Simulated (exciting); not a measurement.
# Cr: equation of state with PBEsol

Crystal: Cr.

```xyz
1
Lattice="-1.4844 1.4844 1.4844 1.4844 -1.4844 1.4844 1.4844 1.4844 -1.4844" Properties=species:S:1:pos:R:3 pbc="T T T"
Cr    0.0000    0.0000    0.0000
```

```json
{
 "Program": "exciting (release sodium)",
 "Task": "equation of state",
 "Functional": "PBEsol",
 "Potentials or basis": "all-electron LAPW+lo, shipped species files, valence relativity iora*",
 "rgkmax": "9",
 "k mesh": "12 × 12 × 12",
 "Occupations": "fermi-dirac, width 0.05 eV",
 "Spin": "collinear spin, ferromagnetic start",
 "gmaxvr (cutoff of density and potential)": "14 1/bohr",
 "lmaxapw (and lmaxmat)": "10",
 "lmaxvr": "8",
 "nempty": "20",
 "Valence relativity": "iora*",
 "Muffin-tin radii": "Cr 2.0 bohr"
}
```

```yaml
Equilibrium_volume: outside the volumes run
```

Energy against volume, from the lowest point:
```
volume (Å³/atom)  energy (meV/atom)
          12.299               0.00
          12.561              39.95
          12.823              85.25
          13.084             135.50
          13.346             189.97
          13.608             248.12
          13.870             309.66
```

Caveat: the minimum lies near or beyond the end of the volumes run.
